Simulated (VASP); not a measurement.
# HfS (P-6m2) in VASP: further runs

The runs below take HfS through atomic charges, single point, with PBE+TS, PBE, PBEsol, PBEsol0.

Program: VASP 6.6.1. These are calculated values, not measurements. Logs are shortened: lines on timing, memory, paths and dates and some standing lists are left out, and cuts for length are marked.

## (1) Starting point

Symmetry: P-6m2, No. 187, hexagonal system. Conventional cell: a = 3.385 Å, b = 3.385 Å, c = 3.429 Å, α = 90.00°, β = 90.00°, γ = 120.00°. Hf (site symmetry -6m2) has 6 S at 2.60 Å as nearest neighbours. S (site symmetry -6m2) has 6 Hf at 2.60 Å as nearest neighbours.

The cell comes from a database or a generator and needn't be the stable form of this composition.

## (2) Atomic charges, PBE+TS (cell strained at random at fixed volume)

The input, INCAR:

```
SYSTEM = HfS
PREC = Accurate
ENCUT = 520
EDIFF = 1E-6
ISMEAR = 0
SIGMA = 0.01
LREAL = .False.
LASPH = .True.
NELM = 80
ALGO = Normal
ISIF = 2
LWAVE = .False.
LCHARG = .False.
GGA = PE
IVDW = 2
LORBIT = 11
```

The input, KPOINTS:

```
Automatic mesh
0
Gamma
  9 9 8
  0 0 0
```

The input, POSCAR:

```
HfS
3.4442
    0.999825213402      0.006449393183      0.017208930956
   -0.494327274839      0.845640497068     -0.015544393473
    0.017432785553     -0.008117705127      0.981859067418
Hf S
1 1
Direct
    0.0000000000      0.0000000000      0.0000000000
    0.6666666667      0.3333333333      0.5000000000
```

Potentials or basis: VASP PAW PBE potentials, release 64 (Hf_pv, S).

Run with:

```sh
> cat potpaw_PBE.64/Hf_pv/POTCAR potpaw_PBE.64/S/POTCAR > POTCAR
> mpirun -np 1 vasp_std > vasp.out
```

OUTCAR:

```text
SYSTEM = HfS
   PREC = Accurate
   ENCUT = 520
   EDIFF = 1E-6
   ISMEAR = 0
   LREAL = .False.
   LASPH = .True.
   NELM = 80
   ISIF = 2
   GGA = PE
   IVDW = 2
   LORBIT = 11
  IVDW =   2

 ion  position               nearest neighbor table
   1  0.000  0.000  0.000-   2 2.54   2 2.56   2 2.58   2 2.60   2 2.64   2 2.64
   2  0.667  0.333  0.500-   1 2.54   1 2.56   1 2.58   1 2.60   1 2.64   1 2.64

  LATTYP: Found a triclinic cell.
 ALAT       =     3.4441796780
 B/A-ratio  =     0.9907571353
 C/A-ratio  =     0.9820531596
 COS(alpha) =     0.0036276382
 COS(beta)  =     0.0349008944
 COS(gamma) =     0.5157063251

  Lattice vectors:

 A1 = (   3.4435980000,   0.0222130000,   0.0592710000)
 A2 = (   1.7410360000,   2.9347680000,   0.0057330000)
 A3 = (   0.0600420000,  -0.0279590000,   3.3817190000)

Analysis of symmetry for initial positions (statically):
=====================================================================
 Subroutine PRICEL returns:
 Original cell was already a primitive cell.

 Routine SETGRP: Setting up the symmetry group for a
 triclinic supercell.

 Subroutine GETGRP returns: Found  1 space group operations
 (whereof  1 operations were pure point group operations)
 out of a pool of  2 trial point group operations.

The static configuration has the point symmetry C_1 .

Analysis of symmetry for dynamics (positions and initial velocities):
=====================================================================
 Subroutine PRICEL returns:
 Original cell was already a primitive cell.

 Routine SETGRP: Setting up the symmetry group for a
 triclinic supercell.

 Subroutine GETGRP returns: Found  1 space group operations
 (whereof  1 operations were pure point group operations)
 out of a pool of  2 trial point group operations.

The dynamic configuration has the point symmetry C_1 .

 Subroutine INISYM returns: Found  1 space group operations
 (whereof  1 operations are pure point group operations),
 and found     1 'primitive' translations

----------------------------------------------------------------------------------------

                                     Primitive cell

  volume of cell :      34.0326

  direct lattice vectors                    reciprocal lattice vectors
     3.443598000  0.022213000  0.059271000     0.289367632  0.169083885 -0.003739753
    -1.702562000  2.912555000 -0.053538000    -0.002255931  0.342075153  0.002868225
     0.060042000 -0.027959000  3.381719000    -0.005107428  0.002452081  0.295818552

  length of vectors
     3.444179678  3.374101408  3.382367535     0.335167081  0.342094616  0.295872801

  position of ions in fractional coordinates (direct lattice)
     0.000000000  0.000000000  0.000000000
     0.666666667  0.333333333  0.500000000

  ion indices of the primitive-cell ions
   primitive index   ion index
                 1           1
                 2           2

----------------------------------------------------------------------------------------

 KPOINTS: Automatic mesh

Automatic generation of k-mesh.
 Grid dimensions read from file:
 generate k-points for:    9    9    8

 Generating k-lattice:

  Cartesian coordinates                     Fractional coordinates (reciprocal lattice)
     0.032151959  0.018787098 -0.000415528     0.111111111 -0.000000000  0.000000000
    -0.000250659  0.038008350  0.000318692    -0.000000000  0.111111111  0.000000000
    -0.000638429  0.000306510  0.036977319    -0.000000000  0.000000000  0.125000000

  Length of vectors
     0.037240787  0.038010513  0.036984100

  Shift w.r.t. Gamma in fractional coordinates (k-lattice)
     0.000000000  0.000000000  0.000000000

 Subroutine IBZKPT returns following result:
 ===========================================

 Found    325 irreducible k-points:

 Following reciprocal coordinates:
            Coordinates               Weight
  0.000000  0.000000  0.000000      1.000000
  0.111111 -0.000000  0.000000      2.000000
  0.222222 -0.000000  0.000000      2.000000
  0.333333 -0.000000  0.000000      2.000000
[... 42 lines left out ...]
  free energy    TOTEN  =       -17.02931931 eV

  energy without entropy =      -17.02928886  energy(sigma->0) =      -17.02930408

 E-fermi :   8.1361     XC(G=0): -11.6359

 val. band max:        8.1321172466   @ k =  -0.0000   0.1111   0.3750
 cond. band min:       8.1403736451   @ k =  -0.0000  -0.1111   0.3750
 fundamental gap:      0.0082563985
 Fermi energy:         8.1361492324

 k-point     1 :       0.0000    0.0000    0.0000
  band No.  band energies     occupation
      1     -23.3055      2.00000
      2     -23.1008      2.00000
      3     -23.0702      2.00000
      4      -8.3028      2.00000
      5       3.7372      2.00000
      6       3.9412      2.00000
      7       4.3720      2.00000
      8       5.0133      2.00000
      9       9.4347      0.00000
     10      10.5665      0.00000
     11      10.6284      0.00000
     12      11.0277      0.00000

 k-point     2 :       0.1111   -0.0000    0.0000
  band No.  band energies     occupation
      1     -23.2999      2.00000
      2     -23.1423      2.00000
      3     -23.0799      2.00000
      4      -8.1411      2.00000
      5       3.0874      2.00000
      6       3.9538      2.00000
      7       4.2141      2.00000
      8       5.2610      2.00000
      9       9.9341      0.00000
     10      10.3743      0.00000
     11      10.7755      0.00000
     12      10.8617      0.00000
[... 301 lines left out ...]
 k-point    23 :      -0.1111    0.2222   -0.0000
  band No.  band energies     occupation
      1     -23.2885      2.00000
      2     -23.1993      2.00000
      3     -23.1263      2.00000
      4      -7.8175      2.00000
      5       2.2857      2.00000
      6       3.7758      2.00000
      7       3.9565      2.00000
      8       5.6864      2.00000
      9       9.5863      0.00000
     10      10.2048      0.00000
     11      10.8180      0.00000
     12      11.3983      0.00000

 k-point    24 :       0.0000    0.3333   -0.0000
  band No.  band energies     occupation
      1     -23.3587      2.00000
      2     -23.2656      2.00000
      3     -23.1651      2.00000
      4      -7.0889      2.00000
      5       0.7329      2.00000
      6       3.3501      2.00000
      7       4.0458      2.00000
      8       5.8519      2.00000
      9       9.5019      0.00000
     10       9.8613      0.00000
     11      11.4539      0.00000
     12      11.8256      0.00000

 [... further k-points ...]

------------------------ aborting loop because EDIFF is reached ----------------------------------------

  Hirshfeld charges:
            ion         q(e)
   ------------------------------
      1     Hf       0.20764526
      2     S       -0.20764526

  Tkatchenko/Scheffler method for vdW energy calculation

  Number of pair interactions contributing to vdW energy:   46119

  Edisp (eV):   -1.20987

  FORCE on cell =-STRESS in cart. coord.  units (eV):
  Direction    XX          YY          ZZ          XY          YZ          ZX
  --------------------------------------------------------------------------------------
  -------------------------------------------------------------------------------------
  Total      -1.60623    -1.00227    -0.83653    -0.27007     0.58196    -1.10492
  in kB     -75.61756   -47.18474   -39.38209   -12.71430    27.39746   -52.01728
  external pressure =      -54.06 kB  Pullay stress =        0.00 kB

 VOLUME and BASIS-vectors are now :
 -----------------------------------------------------------------------------
  energy-cutoff  :      520.00
  volume of cell :       34.03
      direct lattice vectors                 reciprocal lattice vectors
     3.443598000  0.022213000  0.059271000     0.289367632  0.169083885 -0.003739753
    -1.702562000  2.912555000 -0.053538000    -0.002255931  0.342075153  0.002868225
     0.060042000 -0.027959000  3.381719000    -0.005107428  0.002452081  0.295818552

 POSITION                                       TOTAL-FORCE (eV/Angst)
 -----------------------------------------------------------------------------------
      0.00000      0.00000      0.00000         0.089245      0.071408     -0.005790
      1.75823      0.97168      1.71253        -0.089245     -0.071408      0.005790
 -----------------------------------------------------------------------------------
    total drift:                                0.000070      0.000142     -0.000046

  FREE ENERGIE OF THE ION-ELECTRON SYSTEM (eV)
  ---------------------------------------------------
  free  energy   TOTEN  =       -18.2391913367 eV

  energy  without entropy=      -18.2391608919  energy(sigma->0) =      -18.23917611

 total charge

# of ion       s       p       d       tot
------------------------------------------
    1        0.275   6.437   1.709   8.422
    2        1.307   2.467   0.000   3.774
--------------------------------------------------
tot          1.583   8.904   1.709  12.196
```

It took 1.8 min on 1 thread of Intel Xeon Platinum 8375C at 2.90GHz (Ice Lake), shared host; peak memory 0.28 GiB.

What came out:

```
Free energy                                           : -18.2392 eV
Pressure                                              : -5.4 GPa
Largest force                                         : 0.114 eV/Å
Band gap on the k mesh                                : none (metal or under the smearing width)
Valence electrons inside the program's atomic spheres : Hf 8.42; S 3.77
Hirshfeld charges                                     : Hf +0.21; S -0.21 e
Dispersion energy per atom                            : -0.605 eV
```

Forces on the atoms (eV/Å):
```
Hf   0.089  0.071 -0.006
S   -0.089 -0.071  0.006
```

Caveat: atom-pairwise D2, TS and ULG terms overbind metals; pairwise dispersion overbinds metals, which lowers pressure and volume.

## (3) Single point, PBE

The input, INCAR:

```
PREC     = Accurate       # precision mode
ENCUT    = 450            # plane-wave cutoff, eV
EDIFF    = 1E-6           # SCF threshold, eV
ISMEAR   = 0              # smearing method
SIGMA    = 0.02           # smearing width, eV
LREAL    = F              # projectors in reciprocal space
LASPH    = T              # aspherical terms in the spheres
NELM     = 80             # most SCF steps
ALGO     = Fast           # electronic algorithm
ISIF     = 2              # what is computed and relaxed
LWAVE    = F              # write WAVECAR
LCHARG   = T              # write CHGCAR
GGA      = PE             # functional
LELF     = T              # ELF
LVHAR    = T
```

The input, KPOINTS:

```
Automatic mesh
0
Gamma
  6 6 5
```

The input, POSCAR:

```
HfS
1.0
    3.3851959966      0.0000000000      0.0000000000
   -1.6925979983      2.9316657298      0.0000000000
    0.0000000000      0.0000000000      3.4292359600
Hf S
1 1
Direct
    0.0000000000      0.0000000000      0.0000000000
    0.6666666667      0.3333333333      0.5000000000
```

Potentials or basis: VASP PAW PBE potentials, release 64 (Hf_sv_GW, S_GW).

Run with:

```sh
> cat potpaw_PBE.64/Hf_sv_GW/POTCAR potpaw_PBE.64/S_GW/POTCAR > POTCAR
> mpirun -np 1 vasp_std > vasp.out
```

Wall time 8.6 s (1 thread of AMD EPYC 9R45 (Zen 5), shared host); peak memory 0.11 GiB.

The run converged. Its results:

- Free energy: -19.8769 eV
- Pressure: 1.6 GPa
- Band gap on the k mesh: none (metal or under the smearing width)

Stress tensor (GPa, compression positive):
```
1.37 0.00 0.00
0.00 1.37 0.00
0.00 0.00 2.08
```

Levels at points of the mesh, in eV from the Fermi level:
```
           k point  band 6  band 7  band 8  band 9  band 10  band 11  band 12  band 13
(0.00, 0.00, 0.00)   -4.04   -4.04   -3.84   -3.12     1.57     2.57     2.85     2.94
(0.50, 0.00, 0.00)   -8.16   -5.09   -3.76   -2.55     1.52     3.46     3.55     4.19
```

Caveat: the k mesh is coarse (spacing up to 0.37 Å⁻¹), so the values aren't converged. The run has no spin-orbit coupling, so splittings on Hf are missing.

## (4) Single point, PBEsol

The input, INCAR:

```
ALGO = Fast
EDIFF = 1E-7
ENCUT = 550
GGA = PS
ISIF = 2
ISMEAR = 0
LASPH = T
LCHARG = F
LREAL = F
LWAVE = F
NELM = 100
PREC = Accurate
SIGMA = 0.1
```

The input, KPOINTS:

```
k-points
0
Gamma
  9 9 8
```

Changes to POSCAR since step 3:

```diff
@@ -7,4 +7,4 @@
 1 1
-Direct
+Cartesian
     0.0000000000      0.0000000000      0.0000000000
-    0.6666666667      0.3333333333      0.5000000000
+    1.6925979985      0.9772219098      1.7146179800
```

Run with:

```sh
> cat potpaw_PBE.64/Hf_sv_GW/POTCAR potpaw_PBE.64/S_GW/POTCAR > POTCAR
> mpirun -np 1 vasp_std > vasp.out
```

Wall time 28 s (1 thread of AMD EPYC 9R45 (Zen 5), shared host); peak memory 0.16 GiB.

Results (log left out):

```yaml
Free_energy: -21.0287 eV
Pressure: -3.4 GPa
Band_gap_on_the_k_mesh: none (metal or under the smearing width)
```

Stress tensor (GPa, compression positive):
```
-3.41  0.00  0.00
 0.00 -3.41  0.00
 0.00  0.00 -3.50
```

Levels at points of the mesh, in eV from the Fermi level:
| k point | band 6 | band 7 | band 8 | band 9 | band 10 | band 11 | band 12 | band 13 |
| --- | --- | --- | --- | --- | --- | --- | --- | --- |
| (0.00, 0.00, 0.00) | -4.01 | -4.01 | -3.79 | -3.15 | 1.53 | 2.54 | 2.89 | 2.95 |
| (0.00, 0.00, 0.50) | -8.86 | -3.56 | -3.56 | -0.03 | -0.03 | 2.01 | 2.01 | 2.22 |

Caveat: the PAW data sets were made with another functional, which shifts forces and pressure a little.

## (5) Single point, PBEsol

The input, run.py:

```python
from ase.calculators.vasp import Vasp
from ase.dft.bandgap import bandgap
from ase.io import read

atoms = read('HfS.xyz')
calc = Vasp(
    directory='calc',
    xc='pbesol',
    pp='PBE',
    setups='gw',
    prec='Accurate',
    encut=550,
    ediff=1e-06,
    ismear=0,
    sigma=0.1,
    lreal=False,
    lasph=True,
    nelm=80,
    algo='Fast',
    isif=2,
    lwave=False,
    lcharg=False,
    kpts=[9, 9, 8],
    gamma=True,
    nbands=16,
)
atoms.calc = calc

print('energy (eV):', atoms.get_potential_energy())
print('free energy (eV):', atoms.get_potential_energy(force_consistent=True))
print('forces (eV/A):')
print(atoms.get_forces())
print('stress (eV/A^3, Voigt):', atoms.get_stress())
print('Fermi level (eV):', calc.get_fermi_level())
gap, top, bottom = bandgap(calc)
print('band gap (eV):', gap, 'from (spin, k, band)', top, 'to', bottom)
```

The input, HfS.xyz:

```xyz
2
Lattice="3.3851959966 0.0000000000 0.0000000000 -1.6925979983 2.9316657298 0.0000000000 0.0000000000 0.0000000000 3.4292359600" Properties=species:S:1:pos:R:3 pbc="T T T"
Hf     0.0000000000      0.0000000000      0.0000000000
S      1.6925979985      0.9772219098      1.7146179800
```

Run with:

```sh
> python run.py
```

It took 32 s on 1 thread of AMD EPYC 9R45 (Zen 5), shared host; peak memory 0.15 GiB.

The run converged. Its results:

```yaml
Free_energy: -21.0287 eV
Pressure: -3.4 GPa
Band_gap_on_the_k_mesh: none (metal or under the smearing width)
```

Stress tensor (GPa, compression positive):
```
-3.41  0.00  0.00
 0.00 -3.41  0.00
 0.00  0.00 -3.50
```

Levels at points of the mesh, in eV from the Fermi level:
| k point | band 6 | band 7 | band 8 | band 9 | band 10 | band 11 | band 12 | band 13 |
| --- | --- | --- | --- | --- | --- | --- | --- | --- |
| (0.00, 0.00, 0.00) | -4.01 | -4.01 | -3.79 | -3.15 | 1.53 | 2.55 | 2.55 | 2.95 |
| (0.00, 0.00, 0.50) | -8.86 | -3.56 | -3.56 | -0.03 | -0.03 | 2.01 | 2.01 | 2.22 |

Caveat: the PAW data sets were made with another functional, which shifts forces and pressure a little. The run has no spin-orbit coupling, so splittings on Hf are missing.

## (6) Single point, PBEsol0 (cell strained at random at fixed volume)

The input, POSCAR:

```
HfS
1.0
    3.3813160000     -0.0234570000     -0.0297780000
   -1.7109720000      2.9687030000      0.0233070000
   -0.0301650000      0.0098480000      3.4042410000
Hf S
1 1
Direct
    0.0000000000      0.0000000000      0.0000000000
    0.6666666667      0.3333333333      0.5000000000
```

The input, INCAR.step1:

```
SYSTEM = HfS
ALGO = Normal
EDIFF = 1E-5
ENCUT = 520
GGA = PE
ISIF = 2
ISMEAR = 0
LASPH = .True.
LCHARG = .False.
LREAL = .False.
LWAVE = .True.
NBANDS = 15
NELM = 100
PREC = Accurate
SIGMA = 0.1
```

The input, INCAR.step2:

```
SYSTEM = HfS
AEXX = 0.25
ALGO = Normal
EDIFF = 1E-6
ENCUT = 520
GGA = PS
HFRCUT = -1
ISIF = 2
ISMEAR = 0
ISTART = 1
LASPH = .True.
LCHARG = .False.
LHFCALC = .True.
LREAL = .False.
LWAVE = .False.
NBANDS = 15
NELM = 100
PREC = Accurate
PRECFOCK = Fast
SIGMA = 0.1
```

The input, KPOINTS:

```
k-points
0
Gamma
  5 5 4
  0 0 0
```

Potentials or basis: VASP PAW PBE potentials, release 64 (Hf_pv, S).

Run with:

```sh
> cat potpaw_PBE.64/Hf_pv/POTCAR potpaw_PBE.64/S/POTCAR > POTCAR
> cp INCAR.step1 INCAR
> mpirun -np 1 vasp_std > vasp.out
> cp INCAR.step2 INCAR
> mpirun -np 1 vasp_std > vasp.out
```

Wall time 8.9 min (1 thread of AMD EPYC 9R45 (Zen 5), shared host); peak memory 0.15 GiB.

Results (log left out):

- Free energy: -22.1665 eV
- Pressure: -5.8 GPa
- Largest force: 0.061 eV/Å
- Band gap on the k mesh: 0.86 eV, direct

Forces in eV/Å, atoms in the order of the input:
```
Hf  -0.044 -0.041 -0.010
S    0.044  0.041  0.010
```

Stress tensor (GPa, compression positive):
```
-5.60  0.89  2.73
 0.89 -6.99 -0.78
 2.73 -0.78 -4.84
```

Levels at points of the mesh, in eV from the valence-band top:
| k point | band 4 | band 5 | band 6 | band 7 | band 8 | band 9 | band 10 | band 11 | band 12 | band 13 |
| --- | --- | --- | --- | --- | --- | --- | --- | --- | --- | --- |
| (0.00, 0.00, 0.00) | -18.44 | -5.00 | -4.83 | -4.54 | -3.72 | 2.52 | 3.79 | 3.83 | 4.05 | 4.27 |
| (0.00, 0.00, 0.50) | -16.64 | -10.26 | -4.39 | -4.32 | 0.00 | 0.86 | 2.99 | 3.16 | 3.34 | 6.12 |

Caveat: the k mesh is coarse (spacing up to 0.46 Å⁻¹), so the values aren't converged, least of all with exact exchange; the PAW data sets were made with another functional, which shifts forces and pressure a little; spin-orbit coupling is left out, which moves the levels of the heavy elements; an odd mesh through Γ misses points on the zone boundary, where band edges often lie.

## (7) The runs side by side

```tsv
task	level	potentials or basis	cell	k mesh	cutoff (eV)	smearing	grid for exact exchange (PRECFOCK)	exchange at q = 0	mesh quality	gap on the mesh (eV)	pressure (GPa)	largest force (eV/Å)
atomic charges	PBE+TS	VASP PAW PBE potentials, release 64 (Hf_pv, S)	cell strained at random at fixed volume	9 × 9 × 8	520	gaussian 0.01 eV	-	-	not flagged	none	-5.4	0.11
single point	PBE	VASP PAW PBE potentials, release 64 (Hf_sv_GW, S_GW)	as given	6 × 6 × 5	450	gaussian 0.02 eV	-	-	coarse	none	1.6	-
single point	PBEsol	VASP PAW PBE potentials, release 64 (Hf_sv_GW, S_GW)	as given	9 × 9 × 8	550	gaussian 0.1 eV	-	-	not flagged	none	-3.4	-
single point	PBEsol0	VASP PAW PBE potentials, release 64 (Hf_pv, S)	cell strained at random at fixed volume	5 × 5 × 4	520	gaussian 0.1 eV	Fast	truncated	coarse	0.86	-5.8	0.06
```

Alike in all rows: no spin polarisation.

Caveats: some runs use coarse meshes; the PAW data sets were made with another functional, which shifts forces and pressure a little (some runs); atom-pairwise D2, TS and ULG terms overbind metals (some runs); pairwise dispersion overbinds metals, which lowers pressure and volume (some runs); spin-orbit coupling is left out, which moves the levels of the heavy elements (some runs); an odd mesh through Γ misses points on the zone boundary, where band edges often lie (some runs).

Absolute energies hang on the potentials; compare differences alone.
